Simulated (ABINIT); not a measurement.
Crystal: BiTe3.

```
Bi Te
1.0
     2.15840    1.24615    8.29153
    -2.15840    1.24615    8.29153
     0.00000   -2.49230    8.29153
Bi Te
1 3
Cartesian
  0.0000 0.0000 15.1097
  0.0000 0.0000 4.8461
  0.0000 0.0000 0.5652
  0.0000 0.0000 19.3157
```

The cell comes from a database or a generator and needn't be the stable form of this composition.

| Item | Value |
| --- | --- |
| Program | ABINIT 10.8.3 (patched build) |
| Task | relaxation of cell and atoms |
| Functional | PBEsol |
| Potentials or basis | JTH PAW PBE v2.0 |
| Cutoff | 599 eV |
| k mesh | 6 × 6 × 6 |
| Occupations | fermi-dirac, width 0.05 eV |
| Spin | no spin polarisation |

At the start: pressure -2.5 GPa; volume 33.45 Å³/atom.

Where does the relaxation end?

Over 13 steps the energy falls by 14.8 meV/atom and the volume is 31.55 Å³/atom (-5.7 %); space group R3m (No. 160, to 0.05 Å).

The path:
```
step  energy change (eV)  largest force (eV/Å)  pressure (GPa)  volume (Å³)
   1              0.0000                0.0873           -2.50       133.81
   2             -0.0151                0.0717           -2.17       132.79
   3             -0.0549                0.0703            0.19       126.69
   4             -0.0554                0.0597           -0.03       127.16
   5             -0.0556                0.0538           -0.07       127.23
   6             -0.0572                0.0028           -0.23       127.33
   7             -0.0580                0.0393           -0.18       127.03
   8             -0.0584                0.0550           -0.06       126.62
   9             -0.0585                0.0516            0.01       126.45
  10             -0.0586                0.0416            0.07       126.30
  11             -0.0588                0.0234            0.11       126.15
  12             -0.0590                0.0077            0.10       126.11
  13             -0.0591                0.0050            0.04       126.20
```

Final structure:
```
Bi Te
1.0
     2.10012    1.21250    8.26010
    -2.10012    1.21250    8.26010
     0.00000   -2.42501    8.26010
Bi Te
1 3
Direct
  0.60738 0.60738 0.60738
  0.19470 0.19470 0.19470
  0.02323 0.02323 0.02323
  0.77619 0.77619 0.77619
```

Caveat: the PAW data sets were made with another functional, which shifts forces and pressure a little.

The PBEsol cell relaxation behind this (4 atoms in its input) needed 28 min on 4 MPI ranks of Intel Xeon Platinum 8488C (Sapphire Rapids). The command was `mpirun --bind-to none -np 4 abinit run.abi > log 2>&1`. The host was shared, so the time is rough.
